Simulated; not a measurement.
Input and command of a calculation (plane waves; scalar-relativistic PAW potentials unless the input names others):

```yaml
crystal:
  lattice:
    - [0.0, 3.088715, 3.088715]
    - [3.088715, 0.0, 3.088715]
    - [3.088715, 3.088715, 0.0]
  atoms:
    - { symbol: Ca, position: [-0.0364229137, 0.0364229137, 0.0364229137] }
    - { symbol: Zn, position: [0.5, 0.5, 0.5] }
basis:
  ecutwfc: "800 eV"
kpoints:
  mp_grid: { grid: [10, 10, 10] }
hamiltonian:
  xc: pbe
scf:
  occupations: { method: gaussian, width: 0.1 }
output:
  forces: true
  eigenvalues: true
  stress: true
```

```bash
dft run input.yaml --threads 1 --pin off --max-ram 1331MiB --backend cpu --events-out ev --progress --plain --runs-dir out
```

Abridged log:
```
Pseudopotentials: kind: paw
Pseudopotential: Ca, paw, valence charge 10, recommended cutoff 420 eV (normal)
Pseudopotential: Zn, paw, valence charge 12, recommended cutoff 420 eV (normal)
Functional definition: PBE
Crystal: 2 atoms, lattice volume = 58.934 Å³
Basis set: ecut = 800 eV, 2975 PW (Γ), exchange–correlation on 90×90×90 points (8 copies of the dense FFT grid, shifted against one another)
Bands: 15, of which v1, the nominal top of the filled ones, is band 11 counted from 1 (10 counted from 0)
Symmetry: 8 space group operations
Space group: I4mm (ITA 107), of the structure as read, at distance tolerance 3.9e-5 Å
k-points: 102 of 1000 (time reversal used)
Initial density: superposition of atomic densities (neutral atoms: chi_scale 0, normalization atom), corrected by the library's trained network
Initial wavefunctions: pseudopotential atomic-orbital guess
Functional: x = pbe(κ = 0.804, μ = 0.21951497), c = pbe(β = 0.06672455)
SCF iter   1: F=—  HF=-5135.949596 eV  |F-HF|=—  |Δ(HF+E_count)|=         —  Δρ=1.57e-3  dr2=2.03e-3  ethr=1.77e-3  ⟨swp⟩=7.1  Hψ=10071  notcnv=0
SCF iter   2: F=—  HF=-5135.949713 eV  |F-HF|=—  |Δ(HF+E_count)|=   1.17e-4  Δρ=1.05e-3  dr2=9.97e-4  ethr=9.22e-6  ⟨swp⟩=2.5  Hψ=3123  notcnv=0
SCF iter   3: F=—  HF=-5135.949702 eV  |F-HF|=—  |Δ(HF+E_count)|=   1.08e-5  Δρ=4.57e-4  dr2=8.43e-5  ethr=4.53e-6  ⟨swp⟩=2.0  Hψ=2204  notcnv=0
SCF iter   4: F=—  HF=-5135.949700 eV  |F-HF|=—  |Δ(HF+E_count)|=   1.76e-6  Δρ=2.51e-4  dr2=2.91e-5  ethr=3.83e-7  ⟨swp⟩=2.0  Hψ=2024  notcnv=0
SCF iter   5: F=—  HF=-5135.949692 eV  |F-HF|=—  |Δ(HF+E_count)|=   8.33e-6  Δρ=7.56e-5  dr2=2.71e-6  ethr=1.32e-7  ⟨swp⟩=2.0  Hψ=2126  notcnv=0
SCF iter   6: F=—  HF=-5135.949694 eV  |F-HF|=—  |Δ(HF+E_count)|=   1.54e-6  Δρ=1.80e-5  dr2=1.88e-7  ethr=1.23e-8  ⟨swp⟩=2.0  Hψ=2232  notcnv=0
SCF iter   7: F=-5135.949694 eV  HF=-5135.949694 eV  |F-HF|=1.85e-9  |Δ(HF+E_count)|=   8.19e-8  Δρ=3.10e-6  dr2=7.22e-9  ethr=4.55e-10  ⟨swp⟩=5.9  Hψ=6478  notcnv=0
SCF 1 converged in 7 iterations: F = -5135.949694 eV  dr2 = 7.22e-9
SCF converged after 7 iterations
Free energy (F): -5135.949694 eV
Harris-Foulkes:  -5135.949694 eV  (|F-HF|=1.85e-9)
Internal energy: -5135.940470 eV  (E = F + TS)
E sigma→0 (E₀):  -5135.945082 eV
Entropy (-TS):   -0.009224 eV (-4.612 meV/atom)
Fermi energy:    5.926336 eV
--- Forces (eV/Å), atoms counted from 1 ---
  atom   1  Ca    -0.54889467     0.00000000     0.00000000
  atom   2  Zn     0.54889029     0.00000000     0.00000000
--- Stress (GPa, compression-positive) ---
        1.267141       0.000000       0.000000
        0.000000      -0.405931       0.000000
        0.000000       0.000000      -0.405931
  P = ⅓ Tr σ = 0.1518 GPa (1.518 kbar)
```

Apart from outputs and empty bands, the input differs from a reference run on usual settings in basis.ecutwfc: 420 → "800 eV". The reference, at the same geometry (not necessarily relaxed), gave pressure 0.15 GPa, largest force 0.549 eV/Å, no gap on the mesh. This run converged in 7 SCF iterations (reference: 7) with an energy at zero smearing 0.82 meV/atom below the reference's, pressure 0.15 GPa, largest force 0.549 eV/Å, no gap on the mesh.

Run times: of two timed runs behind this (inputs of 2 atoms), the shorter took 10 s of wall time and the longer 26 s, on one thread (processor not recorded). For example: PBE single point, 10 s. The program was a development build.
